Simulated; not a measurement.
**Na$_{2}$Te: trigonal deformation path**

These are results of an electronic-structure code, DFT PBEsol, scalar-relativistic, plane waves, PAW, not measurements. The runs took a 420 eV cutoff, a Γ-centred 8×8×8 mesh and Gaussian smearing (0.05 eV). Spin–orbit coupling is left out, which matters for the heavy elements here. No spin polarisation. Energies are free energies at this smearing, counted from the undisturbed cell; pressure is positive in compression.

Reference structure (as given, not relaxed at this level; it stands at -0.5 GPa, and it needn't be the usual structure):

```
Na Te
1.0
     0.00000    3.65700    3.65700
     3.65700    0.00000    3.65700
     3.65700    3.65700    0.00000
Na Te
2 1
Direct
  0.25000 0.25000 0.25000
  0.75000 0.75000 0.75000
  0.00000 0.00000 0.00000
```

At fixed volume and fractional coordinates, lengths along (0.577, 0.577, 0.577) are scaled against those across it; ρ is that ratio over its starting value.

```csv
ρ,ΔE (meV/atom),pressure (GPa),gap on the mesh (eV)
0.500,2601.2,25.1,0.41
0.600,?,11.7,?
0.710,366.1,4.1,1.46
1.000,0.0,-0.5,1.95
1.410,159.0,1.5,0.77
2.000,480.6,3.5,0.00
```

Where the gap reads zero the k-mesh, chosen for the insulator, is on the coarse side.

(1) Give the withheld values.

Results:

(1) ΔE (meV/atom) at ρ = 0.600: 1067.9; gap on the mesh (eV) at ρ = 0.600: 1.01.

Cost: 6 runs of about 0.59 core-minutes in all, on Intel Xeon Platinum 8375C (Ice Lake) (shared hosts).